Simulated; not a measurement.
A 4-atom cell of HgF started from a crystallographic database, relaxed with r2SCAN+rVV10, was run under altered settings. All numbers are computed, without spin polarisation but where a row says otherwise.

```
Hg F
1.0
    -1.79633    1.79633    5.50737
     1.79633   -1.79633    5.50737
     1.79633    1.79633   -5.50737
Hg F
2 2
Direct
  0.11483 0.11483 0.00000
  0.88517 0.88517 0.00000
  0.31056 0.31056 0.00000
  0.68944 0.68944 0.00000
```

The base run's other keys:
```yaml
kpoints:
  mp_grid: { grid: [4, 4, 4] }
hamiltonian:
  xc: hse06
scf:
  occupations: { method: fixed }
  n_extra_bands: 5
```

It takes 15 iterations with 1383 plane waves at 420 eV and 13 k points, and leaves a mean stress of +3.16 GPa. The gap over this mesh is 1.984 eV.

Outcomes, with energy and stress as changes against the base:

| setting | outcome | ΔF (meV/atom) | Δ mean stress (GPa) | gap on the mesh (eV) | iterations |
| --- | --- | --- | --- | --- | --- |
| PBE hybrid, exx coeff 0.05, omega 0.1 1/Å | converged | – | +1.8 | 1.529 | 15 |
| PBE hybrid, exx coeff 0.2, omega 0.1 1/Å | converged | – | +0.3 | 2.093 | 15 |
| scf.mixing.beta: -0.3 | refused | – | – | – | – |
| scf.mixing.ndim: 1 | converged | 0.0 | 0.0 | 1.984 | 25 |

A dash marks a value that wasn't obtained or can't be compared. Stress is positive in compression.

- PBE hybrid, exx coeff 0.05, omega 0.1 1/Å. That is 5 % exact exchange, screened with ω = 0.1 1/Å, against HSE06's 25 % screened at 0.208 1/Å. The mean stress moves by +1.8 GPa and the gap on the mesh by -0.455 eV (to 1.529). Totals of different functionals aren't comparable. The program warns that on this mesh the truncation of the exchange isn't bounded, so part of the change can be an error of the mesh.
- PBE hybrid, exx coeff 0.2, omega 0.1 1/Å. That is 20 % exact exchange, screened with ω = 0.1 1/Å, against HSE06's 25 % screened at 0.208 1/Å. The mean stress moves by +0.3 GPa and the gap on the mesh by +0.109 eV (to 2.093). Totals of different functionals aren't comparable. The program warns that on this mesh the truncation of the exchange isn't bounded, so part of the change can be an error of the mesh.
- scf.mixing.beta: -0.3. It is rejected at once. Error: invalid value for `scf.mixing.beta`: must be finite and in (0, 1]; got -0.3

Within 1 meV an atom, 0.1 GPa and 0.005 eV of the base stay: scf.mixing.ndim: 1.

Spin-orbit coupling is left out; in compounds of Pb, Bi, Tl or Hg it can lower a gap by up to about 1 eV, split its edges or invert the bands.

The program warns that its thresholds are loose for a hybrid's stress.

The meshes of the hybrids are coarse, so their gaps aren't converged to the digits shown.

Time and hardware: 4 of the runs behind this (inputs of 4 atoms) took 12 to 14 s of wall time each, on 4 threads (processor not recorded). Among them: HSE06 single point, 12 s. Launch command: `dft run input.yaml --threads 4 --pin off --max-ram 3686MiB --backend cpu --events-out ev --progress --plain --runs-dir out`. The program was a development build.
